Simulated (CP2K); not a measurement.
# BaMn2As2 (I4/mmm) in CP2K: notebook, part 2 of 2

CP2K 2026.2. Earlier steps stand in the parts before.

### 3 Single point, PBEsol, collinear spin, ferrimagnetic start

The input, bamn2as2_scf.inp:

```
&GLOBAL
  PROJECT bamn2as2_scf
  RUN_TYPE ENERGY_FORCE
  PRINT_LEVEL LOW
&END GLOBAL
&FORCE_EVAL
  METHOD QS
  STRESS_TENSOR ANALYTICAL
  &DFT
    BASIS_SET_FILE_NAME BASIS_MOLOPT_UZH
    BASIS_SET_FILE_NAME BASIS_MOLOPT
    POTENTIAL_FILE_NAME POTENTIAL_UZH
    UKS T
    MULTIPLICITY 3
    &MGRID
      CUTOFF 500
      REL_CUTOFF 60
      NGRIDS 4
    &END MGRID
    &QS
      METHOD GPW
      EPS_DEFAULT 1.0E-9
    &END QS
    &KPOINTS
      SCHEME MONKHORST-PACK 7 7 7
      GAMMA_CENTERED T
      SYMMETRY T
      SYMMETRY_BACKEND SPGLIB
    &END KPOINTS
    &SCF
      SCF_GUESS ATOMIC
      EPS_SCF 1.0E-6
      MAX_SCF 150
      ADDED_MOS 22 24
      CHOLESKY OFF
      EPS_EIGVAL 1.0E-7
      &DIAGONALIZATION ON
        ALGORITHM STANDARD
      &END DIAGONALIZATION
      &MIXING ON
        METHOD PULAY_MIXING
        ALPHA 0.4
        BETA 1.5
        NBUFFER 6
      &END MIXING
      &SMEAR ON
        METHOD FERMI_DIRAC
        ELECTRONIC_TEMPERATURE [K] 580.226
      &END SMEAR
    &END SCF
    &XC
      &XC_FUNCTIONAL
        &PBE
          PARAMETRIZATION PBESOL
        &END PBE
      &END XC_FUNCTIONAL
    &END XC
    &PRINT
      &KPOINTS ON
      &END KPOINTS
      &MULLIKEN ON
      &END MULLIKEN
      &MO ON
        ENERGIES T
        OCCUPATION_NUMBERS T
        &EACH
          QS_SCF 0
        &END EACH
        ADD_LAST NUMERIC
      &END MO
    &END PRINT
  &END DFT
  &SUBSYS
    &CELL
      ABC 7.3383975110 7.3383975110 7.3383975110
      ALPHA_BETA_GAMMA 146.2236389832 146.2236389834 48.5147033603
      PERIODIC XYZ
    &END CELL
    &COORD
      SCALED
      Ba  0.0000000000 0.0000000000 0.0000000000
      As  0.3619232800 0.3619232800 0.0000000000
      As  0.6380767200 0.6380767200 0.0000000000
      Mn1 0.2500000000 0.7500000000 0.5000000000
      Mn2 0.7500000000 0.2500000000 0.5000000000
    &END COORD
    &KIND Ba
      BASIS_SET DZVP-MOLOPT-PBE-GTH-q10
      POTENTIAL GTH-PBE-q10
    &END KIND
    &KIND As
      BASIS_SET DZVP-MOLOPT-PBE-GTH-q5
      POTENTIAL GTH-PBE-q5
    &END KIND
    &KIND Mn1
      ELEMENT Mn
      BASIS_SET DZVP-MOLOPT-SR-GTH-q15
      POTENTIAL GTH-PBE-q15
      POTENTIAL_FILE_NAME GTH_POTENTIALS
      MAGNETIZATION 4.0
    &END KIND
    &KIND Mn2
      ELEMENT Mn
      BASIS_SET DZVP-MOLOPT-SR-GTH-q15
      POTENTIAL GTH-PBE-q15
      POTENTIAL_FILE_NAME GTH_POTENTIALS
      MAGNETIZATION -2.0
    &END KIND
    &PRINT
      &ATOMIC_COORDINATES ON
      &END ATOMIC_COORDINATES
      &CELL ON
      &END CELL
      &SYMMETRY ON
      &END SYMMETRY
    &END PRINT
  &END SUBSYS
  &PRINT
    &FORCES ON
    &END FORCES
    &STRESS_TENSOR ON
    &END STRESS_TENSOR
  &END PRINT
&END FORCE_EVAL
```

Potentials or basis: POTENTIAL_UZH Ba GTH-PBE-q10, As GTH-PBE-q5; GTH_POTENTIALS Mn GTH-PBE-q15; DZVP-MOLOPT-PBE-GTH, DZVP-MOLOPT-SR-GTH basis.

Run with:

```sh
$ OMP_NUM_THREADS=1 cp2k.psmp -i bamn2as2_scf.inp -o bamn2as2_scf.out
```

bamn2as2_scf.out:

```text

 CP2K| version string:                                       CP2K version 2026.2
 CP2K| Input file name                                          bamn2as2_scf.inp

 GLOBAL| Force Environment number                                              1
 GLOBAL| Basis set file name                                    BASIS_MOLOPT_UZH
 GLOBAL| Potential file name                                       POTENTIAL_UZH
 GLOBAL| MM Potential file name                                     MM_POTENTIAL
 GLOBAL| Coordinate file name                                      __STD_INPUT__
 GLOBAL| Method name                                                        CP2K
 GLOBAL| Project name                                               bamn2as2_scf
 GLOBAL| Run type                                                   ENERGY_FORCE
 GLOBAL| FFT library                                                       FFTW3
 GLOBAL| Diagonalization library                                       ScaLAPACK
 GLOBAL| Cholesky decomposition library                                ScaLAPACK
 GLOBAL| DGEMM library                                                      BLAS
 GLOBAL| Direct generalized diagonalization requested                          F
[... 991 lines left out ...]

 ENERGY| Total FORCE_EVAL ( QS ) energy [hartree]           -246.025363688064886

 FORCES| Atomic forces [hartree/bohr]
 FORCES|   Atom     x               y               z               |f|
 FORCES|      1  2.25485279E-08 -6.61820957E-09 -8.54396993E-10   2.35152462E-08
 FORCES|      2 -1.08225381E-02 -4.87671957E-03 -8.13571885E-06   1.18705430E-02
 FORCES|      3  1.08225165E-02  4.87672517E-03  8.13871414E-06   1.18705256E-02
 FORCES|      4 -4.15949115E-06  8.63611189E-06 -1.87064874E-07   9.58742867E-06
 FORCES|      5  4.15819703E-06 -8.63553564E-06  1.85080263E-07   9.58630966E-06
 FORCES| Sum    -3.62104153E-10 -4.40268884E-10  1.56286640E-10
 FORCES| Total atomic force                                       5.91085122E-10

 STRESS| Analytical stress tensor [bar]
 STRESS|                        x                   y                   z
 STRESS|      x       -4.23100269337E+04   7.14159968013E+03  -1.42944667051E+02
 STRESS|      y        7.14159968013E+03  -5.49401635666E+04  -6.43147001578E+01
 STRESS|      z       -1.42944667051E+02  -6.43147001578E+01  -5.81982127146E+04
 STRESS| 1/3 Trace                                            -5.18161344050E+04
 STRESS| Determinant                                          -1.32313217669E+14

 STRESS| Eigenvectors and eigenvalues of the analytical stress tensor [bar]
 STRESS|                        1                   2                   3
 STRESS| Eigenvalues  -5.81994987637E+04  -5.81583281767E+04  -3.90905762745E+04
 STRESS|      x           0.008382822054     -0.410819027904      0.911678372348
 STRESS|      y           0.001363965647      0.911714256085      0.410822656202
 STRESS|      z           0.999963933296      0.002200355241     -0.008203081414
```

Run time: 5.9 min. Hardware: 1 thread of Arm Neoverse V2, shared host; peak memory 1.1 GiB.

Results:

* Free energy: -6694.6906 eV
* Pressure: -5.2 GPa
* Largest force: 0.610 eV/Å
* Net moment: 0.00 μB per cell
* Absolute moment: 8.47 μB per cell
* Site moments: Ba +0.00; As -0.00; Mn +4.25, -4.25 μB
* Mulliken charges: Ba +0.89; As -0.88; Mn +0.43 e

Forces on the atoms (eV/Å):
```
Ba   0.000  0.000  0.000
As  -0.557 -0.251  0.000
As   0.557  0.251  0.000
Mn   0.000  0.000  0.000
Mn   0.000  0.000  0.000
```

Caveat: Mulliken charges move with the basis; the potentials were made for another functional, which shifts forces and pressure; the basis of atomic orbitals isn't converged, which shifts pressures, moduli and gaps.

### 4 Single point, PBEsol, collinear spin, zero start

Edit bamn2as2_scf.inp of step 3 so:

```diff
@@ -13,3 +13,3 @@
     UKS T
-    MULTIPLICITY 3
+    MULTIPLICITY 1
     &MGRID
@@ -33,3 +33,3 @@
       MAX_SCF 150
-      ADDED_MOS 22 24
+      ADDED_MOS 22 22
       CHOLESKY OFF
@@ -83,4 +83,4 @@
       As  0.6380767200 0.6380767200 0.0000000000
-      Mn1 0.2500000000 0.7500000000 0.5000000000
-      Mn2 0.7500000000 0.2500000000 0.5000000000
+      Mn  0.2500000000 0.7500000000 0.5000000000
+      Mn  0.7500000000 0.2500000000 0.5000000000
     &END COORD
@@ -94,4 +94,3 @@
     &END KIND
-    &KIND Mn1
-      ELEMENT Mn
+    &KIND Mn
       BASIS_SET DZVP-MOLOPT-SR-GTH-q15
@@ -99,10 +98,2 @@
       POTENTIAL_FILE_NAME GTH_POTENTIALS
-      MAGNETIZATION 4.0
-    &END KIND
-    &KIND Mn2
-      ELEMENT Mn
-      BASIS_SET DZVP-MOLOPT-SR-GTH-q15
-      POTENTIAL GTH-PBE-q15
-      POTENTIAL_FILE_NAME GTH_POTENTIALS
-      MAGNETIZATION -2.0
     &END KIND
```

Run with:

```sh
$ OMP_NUM_THREADS=1 cp2k.psmp -i bamn2as2_scf.inp -o bamn2as2_scf.out
```

It took 3 min on 1 thread of Arm Neoverse V2, shared host; peak memory 1 GiB.

Results (log left out):

```yaml
Free_energy: -6691.6383 eV
Pressure: -16.1 GPa
Largest_force: 2.344 eV/Å
Band_gap_on_the_k_mesh: none (metal or under the smearing width)
Net_moment: 0.00 μB per cell
Absolute_moment: 0.00 μB per cell
Mulliken_charges: Ba +0.82; As -0.70; Mn +0.29 e
```

Forces in eV/Å, atoms in the order of the input:
```
Ba   0.000  0.000  0.000
As  -2.137 -0.963  0.000
As   2.137  0.963  0.000
Mn   0.000  0.000  0.000
Mn   0.000  0.000  0.000
```

Stress tensor (GPa, compression positive):
```
-14.18   1.48   0.00
  1.48 -16.80   0.00
  0.00   0.00 -17.47
```

Levels at points of the mesh, in eV from the Fermi level:
Spin up:
| k point | band 23 | band 24 | band 25 | band 26 | band 27 | band 28 |
| --- | --- | --- | --- | --- | --- | --- |
| (0.00, 0.00, 0.00) | -0.23 | 0.28 | 0.28 | 0.30 | 0.63 | 0.84 |
Spin down:
```tsv
k point	band 22	band 23	band 24	band 25	band 26	band 27	band 28	band 29
(0.00, 0.00, 0.00)	-0.50	-0.23	0.28	0.28	0.30	0.63	0.84	1.59
```

Caveat: Mulliken charges move with the basis; the potentials were made for another functional, which shifts forces and pressure; the basis of atomic orbitals isn't converged, which shifts pressures, moduli and gaps. Spin-orbit coupling is left out, which matters for the levels of Ba.

### 5 The runs side by side

| spin | MAX_SCF | MIXING METHOD | NBUFFER | ADDED_MOS | MULTIPLICITY of the start | gap on the mesh (eV) | pressure (GPa) | moment (μB) | largest force (eV/Å) |
| --- | --- | --- | --- | --- | --- | --- | --- | --- | --- |
| off | 100 | BROYDEN_MIXING | 8 | [22] | - | none | -16.1 | - | 2.34 |
| collinear, ferrimagnetic start | 150 | PULAY_MIXING | 6 | [22, 24] | 3 | - | -5.2 | 0.00 | 0.61 |
| collinear, zero start | 150 | PULAY_MIXING | 6 | [22, 22] | 1 | none | -16.1 | 0.00 | 2.34 |

Alike in all rows: task single point; level PBEsol; potentials or basis POTENTIAL_UZH Ba GTH-PBE-q10, As GTH-PBE-q5; GTH_POTENTIALS Mn GTH-PBE-q15; DZVP-MOLOPT-PBE-GTH, DZVP-MOLOPT-SR-GTH basis; cell as given; k mesh 7 × 7 × 7; smearing fermi-dirac 0.05 eV.

Caveats: the potentials were made for another functional, which shifts forces and pressure; the basis of atomic orbitals isn't converged, which shifts pressures, moduli and gaps.

Total energies depend on the potentials used, so only differences within one code and one set of settings carry meaning.
